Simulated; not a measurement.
# TiNi (Pm-3m): reference runs, part 2 of 2

The steps go on from the part before.

### 3 Single point, PBEsol, collinear spin, ferromagnetic start (atoms moved at random, drawn with an rms of 0.05 Å)

Contents of input.yaml:

```yaml
crystal:
  lattice:
    - [2.98806613, 0.0, 0.0]
    - [0.0, 2.98806613, 0.0]
    - [0.0, 0.0, 2.98806613]
  atoms:
    - { symbol: Ni, position: [-0.018865, 0.00126, -0.013362], spin: 1.0 }
    - { symbol: Ti, position: [0.501871, 0.495151, 0.509553], spin: 1.0 }
hamiltonian:
  xc: pbesol
  pseudopotentials: { kind: paw }
magnetization:
  spin_polarized: true
kpoints:
  mp_grid: { grid: [9, 9, 9] }
scf:
  occupations: { method: fermi_dirac, width: 0.05 }
output:
  forces: true
  stress: true
  eigenvalues: true
```

Potentials or basis: built-in PAW.

Run with:

```sh
$ dft run input.yaml --threads 2 --pin off --max-ram 5632MiB --backend cpu --events-out ev --progress --plain --runs-dir out
```

Output:

```text
Warning: RAYON_NUM_THREADS=2 ignored (pool sized by the plan → 2); use --threads N
Engine: dft, x86_64-unknown-linux-gnu
Pseudopotentials: kind: paw
Pseudopotential: Ni, paw, valence charge 18, recommended cutoff 420 eV (normal), Ni.paw
Pseudopotential: Ti, paw, valence charge 12, recommended cutoff 420 eV (normal), Ti.paw
Functional definition: PBEsol
  exchange = pbesol_x
  correlation = pbesol_c
Crystal: 2 atoms, lattice volume = 26.679 Å³
Basis set: ecut = 420 eV, 485 PW (Γ), exchange–correlation on 40×40×40 points (8 copies of the dense FFT grid, shifted against one another)
Bands: 20, of which v1, the nominal top of the filled ones, is band 15 counted from 1 (14 counted from 0)
Symmetry: 1 space group operations
Space group: P1 (ITA 1), of the structure as read, at distance tolerance 3.0e-5 Å
[... 55 lines left out ...]
  E_ewald      = -4032.083284
  E_core_change = 0.336673  (= ΣΔE_core)
  E_smearing   = -0.029757  (= −TS)
  E_closure    = 0.000000  (closes the sum)
  Σ components = -8279.585688   (vs F -8279.585688, Δ=0.00e0)
--- Forces (eV/Å), atoms counted from 1 ---
  atom   1  Ni     0.25060678    -0.07444143     0.27636677
  atom   2  Ti    -0.25060363     0.07444046    -0.27636303
  max |Σ_I F_I| component: 3.74e-6 eV/Å
--- Stress (GPa, compression-positive) ---
       -2.652279      -0.027529       0.105977
       -0.027529      -2.514383      -0.030602
        0.105977      -0.030602      -2.686763
  P = ⅓ Tr σ = -2.6178 GPa (-26.178 kbar)
--- Band table (eV; the first three rows and the last of 730) ---
  k-point 0 ↑: bands = ["-86.9155", "-47.4521", "-47.4482", "-47.4402", "-40.5311", "-16.7449", "-16.7433", "-16.7408", "8.4647", "12.4021", "12.4203", "14.3122", "14.3403", "14.3406", "16.7720", "16.7974", "18.9656", "18.9661", "18.9882", "24.9764"]
  k-point 1 ↑: bands = ["-86.9154", "-47.4523", "-47.4486", "-47.4411", "-40.5271", "-16.7788", "-16.7413", "-16.7398", "8.7063", "12.4982", "12.5173", "14.3062", "14.3234", "14.3614", "16.6904", "16.8137", "18.6617", "18.6639", "18.9401", "23.9149"]
  k-point 2 ↑: bands = ["-86.9152", "-47.4540", "-47.4495", "-47.4424", "-40.5170", "-16.8699", "-16.7345", "-16.7330", "9.4008", "12.7413", "12.7701", "14.2702", "14.2831", "14.4421", "16.4072", "16.8177", "18.0086", "18.0205", "18.8409", "22.0014"]
  k-point 364 ↓: bands = ["-86.9146", "-47.4616", "-47.4510", "-47.4432", "-40.4914", "-17.0275", "-16.7517", "-16.7501", "11.8416", "12.8252", "13.4687", "13.9710", "14.2392", "14.3599", "15.7241", "16.1795", "16.9313", "17.7885", "18.6320", "20.2911"]
```

It took 23 s on 2 threads of Intel Xeon 6975P-C (Granite Rapids), shared host; peak memory 0.71 GiB.

What came out:

```
Free energy            : -8279.5857 eV
Pressure               : -2.6 GPa
Largest force          : 0.380 eV/Å
Band gap on the k mesh : none (metal or under the smearing width)
Net moment             : 0.00 μB per cell
Absolute moment        : 0.00 μB per cell
```

Forces in eV/Å, atoms in the order of the input:
```
Ni   0.251 -0.074  0.276
Ti  -0.251  0.074 -0.276
```

Caveat: the PAW data sets come from PBE, with cores solved anew for the run's functional, which leaves a small shift of forces and pressure; the starting moments weren't kept.

### 4 Single point, PBEsol, collinear spin, ferromagnetic start, 12.54 Å³/atom (volume scaled by 0.94)

Contents of input.yaml:

```yaml
crystal:
  lattice:
    - [2.9270680729, 0.0, 0.0]
    - [0.0, 2.9270680729, 0.0]
    - [0.0, 0.0, 2.9270680729]
  atoms:
    - { symbol: Ni, position: [0.0, 0.0, 0.0], spin: 1.0 }
    - { symbol: Ti, position: [0.5, 0.5, 0.5], spin: 1.0 }
hamiltonian:
  xc: pbesol
  pseudopotentials: { kind: paw }
magnetization:
  spin_polarized: true
kpoints:
  mp_grid: { grid: [9, 9, 9] }
scf:
  occupations: { method: fermi_dirac, width: 0.05 }
output:
  forces: true
  stress: true
  eigenvalues: true
  write_density: true
  write_potential: true
  elf: true
  volumetric_format: npy
```

Run with:

```sh
$ dft run input.yaml --threads 2 --pin off --max-ram 5632MiB --backend cpu --events-out ev --progress --plain --runs-dir out
```

It took 2.6 s on 2 threads of Intel Xeon 6975P-C (Granite Rapids), shared host; peak memory 0.37 GiB.

The run converged. Its results:

```yaml
Free_energy: -8279.5798 eV
Pressure: 8.4 GPa
Band_gap_on_the_k_mesh: none (metal or under the smearing width)
Net_moment: 0.00 μB per cell
Absolute_moment: 0.00 μB per cell
```

Caveat: the PAW data sets come from PBE, with cores solved anew for the run's functional, which leaves a small shift of forces and pressure; the starting moments weren't kept.

### 5 Single point, PBEsol, collinear spin, ferromagnetic start, 12.81 Å³/atom (volume scaled by 0.96)

Changes to input.yaml since step 4:

```diff
@@ -2,5 +2,5 @@
   lattice:
-    - [2.9270680729, 0.0, 0.0]
-    - [0.0, 2.9270680729, 0.0]
-    - [0.0, 0.0, 2.9270680729]
+    - [2.9476819075, 0.0, 0.0]
+    - [0.0, 2.9476819075, 0.0]
+    - [0.0, 0.0, 2.9476819075]
   atoms:
```

Run with:

```sh
$ dft run input.yaml --threads 2 --pin off --max-ram 5632MiB --backend cpu --events-out ev --progress --plain --runs-dir out
```

It took 2.4 s on 2 threads of Intel Xeon 6975P-C (Granite Rapids), shared host; peak memory 0.38 GiB.

It converged, with:

* Free energy: -8279.6007 eV
* Pressure: 4.2 GPa
* Band gap on the k mesh: none (metal or under the smearing width)
* Net moment: 0.00 μB per cell
* Absolute moment: 0.00 μB per cell

Caveat: the PAW data sets come from PBE, with cores solved anew for the run's functional, which leaves a small shift of forces and pressure; the starting moments weren't kept.

### 6 Single point, PBEsol, collinear spin, ferromagnetic start, 13.07 Å³/atom (volume scaled by 0.98)

Changes to input.yaml since step 5:

```diff
@@ -2,5 +2,5 @@
   lattice:
-    - [2.9476819075, 0.0, 0.0]
-    - [0.0, 2.9476819075, 0.0]
-    - [0.0, 0.0, 2.9476819075]
+    - [2.9680113906, 0.0, 0.0]
+    - [0.0, 2.9680113906, 0.0]
+    - [0.0, 0.0, 2.9680113906]
   atoms:
@@ -21,5 +21 @@
   eigenvalues: true
-  write_density: true
-  write_potential: true
-  elf: true
-  volumetric_format: npy
```

Potentials or basis: built-in PAW.

Run with:

```sh
$ dft run input.yaml --threads 2 --pin off --max-ram 5632MiB --backend cpu --events-out ev --progress --plain --runs-dir out
```

Wall time 2.4 s (2 threads of Intel Xeon 6975P-C (Granite Rapids), shared host); peak memory 0.36 GiB.

The run converged. Its results:

```
Free energy            : -8279.6082 eV
Pressure               : 0.4 GPa
Band gap on the k mesh : none (metal or under the smearing width)
Net moment             : 0.00 μB per cell
Absolute moment        : 0.00 μB per cell
```

Caveat: the PAW data sets come from PBE, with cores solved anew for the run's functional, which leaves a small shift of forces and pressure; the starting moments weren't kept.

### 7 Single point, PBEsol, collinear spin, ferromagnetic start, 13.34 Å³/atom

Changes to input.yaml since step 6:

```diff
@@ -2,5 +2,5 @@
   lattice:
-    - [2.9680113906, 0.0, 0.0]
-    - [0.0, 2.9680113906, 0.0]
-    - [0.0, 0.0, 2.9680113906]
+    - [2.98806613, 0.0, 0.0]
+    - [0.0, 2.98806613, 0.0]
+    - [0.0, 0.0, 2.98806613]
   atoms:
@@ -21 +21,5 @@
   eigenvalues: true
+  write_density: true
+  write_potential: true
+  elf: true
+  volumetric_format: npy
```

Run with:

```sh
$ dft run input.yaml --threads 2 --pin off --max-ram 5632MiB --backend cpu --events-out ev --progress --plain --runs-dir out
```

Wall time 2.4 s (2 threads of Intel Xeon 6975P-C (Granite Rapids), shared host); peak memory 0.37 GiB.

The run converged. Its results:

```yaml
Free_energy: -8279.6036 eV
Pressure: -3.1 GPa
Band_gap_on_the_k_mesh: none (metal or under the smearing width)
Net_moment: 0.00 μB per cell
Absolute_moment: 0.00 μB per cell
```

Caveat: the PAW data sets come from PBE, with cores solved anew for the run's functional, which leaves a small shift of forces and pressure; the starting moments weren't kept.

### 8 Single point, PBEsol, collinear spin, ferromagnetic start, 13.61 Å³/atom (volume scaled by 1.02)

Changes to input.yaml since step 7:

```diff
@@ -2,5 +2,5 @@
   lattice:
-    - [2.98806613, 0.0, 0.0]
-    - [0.0, 2.98806613, 0.0]
-    - [0.0, 0.0, 2.98806613]
+    - [3.0078552241, 0.0, 0.0]
+    - [0.0, 3.0078552241, 0.0]
+    - [0.0, 0.0, 3.0078552241]
   atoms:
@@ -21,5 +21 @@
   eigenvalues: true
-  write_density: true
-  write_potential: true
-  elf: true
-  volumetric_format: npy
```

Run with:

```sh
$ dft run input.yaml --threads 2 --pin off --max-ram 5632MiB --backend cpu --events-out ev --progress --plain --runs-dir out
```

Run time: 2.5 s. Hardware: 2 threads of Intel Xeon 6975P-C (Granite Rapids), shared host; peak memory 0.38 GiB.

The run converged. Its results:

```yaml
Free_energy: -8279.5881 eV
Pressure: -6.1 GPa
Band_gap_on_the_k_mesh: none (metal or under the smearing width)
Net_moment: 0.00 μB per cell
Absolute_moment: 0.00 μB per cell
```

Caveat: the PAW data sets come from PBE, with cores solved anew for the run's functional, which leaves a small shift of forces and pressure; the starting moments weren't kept.

### 9 Single point, PBEsol, collinear spin, ferromagnetic start, 13.87 Å³/atom (volume scaled by 1.04)

Changes to input.yaml since step 8:

```diff
@@ -2,5 +2,5 @@
   lattice:
-    - [3.0078552241, 0.0, 0.0]
-    - [0.0, 3.0078552241, 0.0]
-    - [0.0, 0.0, 3.0078552241]
+    - [3.0273872988, 0.0, 0.0]
+    - [0.0, 3.0273872988, 0.0]
+    - [0.0, 0.0, 3.0273872988]
   atoms:
```

Potentials or basis: built-in PAW.

Run with:

```sh
$ dft run input.yaml --threads 2 --pin off --max-ram 5632MiB --backend cpu --events-out ev --progress --plain --runs-dir out
```

It took 2.4 s on 2 threads of Intel Xeon 6975P-C (Granite Rapids), shared host; peak memory 0.37 GiB.

The run converged. Its results:

| Item | Value |
| --- | --- |
| Free energy | -8279.5630 eV |
| Pressure | -8.9 GPa |
| Band gap on the k mesh | none (metal or under the smearing width) |
| Net moment | 0.00 μB per cell |
| Absolute moment | 0.00 μB per cell |

Caveat: the PAW data sets come from PBE, with cores solved anew for the run's functional, which leaves a small shift of forces and pressure; the starting moments weren't kept.

### 10 Single point, PBEsol, collinear spin, ferromagnetic start, 14.14 Å³/atom (volume scaled by 1.06)

Changes to input.yaml since step 9:

```diff
@@ -2,5 +2,5 @@
   lattice:
-    - [3.0273872988, 0.0, 0.0]
-    - [0.0, 3.0273872988, 0.0]
-    - [0.0, 0.0, 3.0273872988]
+    - [3.0466705404, 0.0, 0.0]
+    - [0.0, 3.0466705404, 0.0]
+    - [0.0, 0.0, 3.0466705404]
   atoms:
@@ -21 +21,5 @@
   eigenvalues: true
+  write_density: true
+  write_potential: true
+  elf: true
+  volumetric_format: npy
```

Run with:

```sh
$ dft run input.yaml --threads 2 --pin off --max-ram 5632MiB --backend cpu --events-out ev --progress --plain --runs-dir out
```

Wall time 2.7 s (2 threads of Intel Xeon 6975P-C (Granite Rapids), shared host); peak memory 0.38 GiB.

Results (log left out):

| Quantity | Value |
| --- | --- |
| Free energy | -8279.5290 eV |
| Pressure | -11.4 GPa |
| Band gap on the k mesh | none (metal or under the smearing width) |
| Net moment | 0.00 μB per cell |
| Absolute moment | 0.00 μB per cell |

Caveat: the PAW data sets come from PBE, with cores solved anew for the run's functional, which leaves a small shift of forces and pressure; the starting moments weren't kept.

### 11 Equation of state, PBEsol, collinear spin, ferromagnetic start

Potentials or basis: built-in PAW.

This step only gathers the single runs of the series.

Results:

```
Equilibrium volume                      : 13.10 Å³/atom
Bulk modulus                            : 176 GPa
Pressure derivative of the bulk modulus : 4.2
```

Energy against volume, from the lowest point:
```tsv
volume (Å³/atom)	energy (meV/atom)
12.539	14.17
12.806	3.73
13.073	0.00
13.340	2.30
13.606	10.01
13.873	22.60
14.140	39.57
```

### 12 The runs side by side

```tsv
task	cell	gap on the mesh (eV)	pressure (GPa)	moment (μB)
single point	as given	none	-3.1	0.00
single point	atoms moved at random, drawn with an rms of 0.05 Å	none	-2.6	0.00
equation of state	as given	-	-	-
```

Alike in all rows: level PBEsol; potentials or basis built-in PAW; spin collinear, ferromagnetic start; k mesh 9 × 9 × 9; cutoff (eV) 420; smearing fermi-dirac 0.05 eV.

Caveats: the PAW data sets come from PBE, with cores solved anew for the run's functional, which leaves a small shift of forces and pressure (some runs); the starting moments weren't kept (some runs).

Absolute energies hang on the potentials; compare differences alone.
